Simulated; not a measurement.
A relaxation computed with an electronic-structure code, from input to last step.

```yaml
crystal:
  lattice:
    - [3.1622301682, 3.1622301682, 0.0]
    - [-3.1622301682, 3.1622301682, 0.0]
    - [0.0, 0.0, 6.3244603364]
  atoms:
    - { symbol: Sn, position: [0.5, 0.5, 0.5] }
    - { symbol: Ge, position: [0.0, 0.0, 0.0] }
    - { symbol: Sn, position: [0.5, 0.0, 0.25] }
    - { symbol: Sn, position: [0.0, 0.5, 0.75] }
basis:
  ecutwfc: 420
kpoints:
  mp_grid: { grid: [10, 10, 8] }
hamiltonian:
  xc: pbesol
scf:
  occupations: { method: gaussian, width: 0.1 }
output:
  forces: true
  stress: true
  eigenvalues: true
  write_density: true
  write_potential: true
  elf: true
  volumetric_format: npy
relax:
  adjacent_minimum: "off"
  f_tol: 0.015
  max_steps: 60
  cell: { stress_tol: 0.15 }
```

```bash
dft run input.yaml --threads 1 --pin off --max-ram 2560MiB --backend cpu --events-out ev --progress --plain --runs-dir out
```

These are results of an electronic-structure code, DFT PBEsol, scalar-relativistic, plane waves, PAW, not measurements.

Of 5 frames 4 are shown, positions in Å and forces in eV/Å; the SCF threshold varies from step to step. Steps run on the plane waves of an earlier cell, with a Pulay correction in the pressure. The basis is chosen afresh for the last frame, the zero of the energies, and at times for earlier ones too; energy and pressure step there, also at an unchanged geometry.

```xyz
4
Lattice="3.1622 3.1622 0.0000 -3.1622 3.1622 0.0000 0.0000 0.0000 6.3245" Properties=species:S:1:pos:R:3:forces:R:3 pbc="T T T" step=1 free_energy_over_end_meV_per_atom=28.15 pressure_GPa=0.58
Sn    0.0000    3.1622    3.1622    0.0000    0.0000    0.0000
Ge    0.0000    0.0000    0.0000    0.0000    0.0000    0.0000
Sn    1.5811    1.5811    1.5811    0.0000    0.0000   -1.0949
Sn   -1.5811    1.5811    4.7433    0.0000    0.0000    1.0949
4
Lattice="3.1746 3.1746 0.0000 -3.1746 3.1746 0.0000 0.0000 0.0000 6.3437" Properties=species:S:1:pos:R:3:forces:R:3 pbc="T T T" step=2 free_energy_over_end_meV_per_atom=22.05 pressure_GPa=-0.28
Sn    0.0000    3.1746    3.1718    0.0000    0.0000    0.0000
Ge    0.0000    0.0000    0.0000    0.0000    0.0000    0.0000
Sn    1.5873    1.5873    1.3903    0.0000    0.0000    0.9234
Sn   -1.5873    1.5873    4.9534    0.0000    0.0000   -0.9234
4
Lattice="3.1745 3.1745 0.0000 -3.1745 3.1745 0.0000 0.0000 0.0000 6.3226" Properties=species:S:1:pos:R:3:forces:R:3 pbc="T T T" step=3 free_energy_over_end_meV_per_atom=0.26 pressure_GPa=-0.19
Sn    0.0000    3.1745    3.1613    0.0000    0.0000    0.0000
Ge    0.0000    0.0000    0.0000    0.0000    0.0000    0.0000
Sn    1.5872    1.5872    1.4750    0.0000    0.0000    0.0319
Sn   -1.5872    1.5872    4.8476    0.0000    0.0000   -0.0319
4
Lattice="3.1647 3.1647 0.0000 -3.1647 3.1647 0.0000 0.0000 0.0000 6.3449" Properties=species:S:1:pos:R:3:forces:R:3 pbc="T T T" step=5 free_energy_over_end_meV_per_atom=0.00 pressure_GPa=-0.06
Sn    0.0000    3.1647    3.1724    0.0000    0.0000    0.0000
Ge    0.0000    0.0000    0.0000    0.0000    0.0000    0.0000
Sn    1.5823    1.5823    1.4843    0.0000    0.0000   -0.0097
Sn   -1.5823    1.5823    4.8606    0.0000    0.0000    0.0097
```

Time: 5.2 min on 1 thread of Arm Neoverse V1, with other jobs on the host, peak memory 0.6 GiB.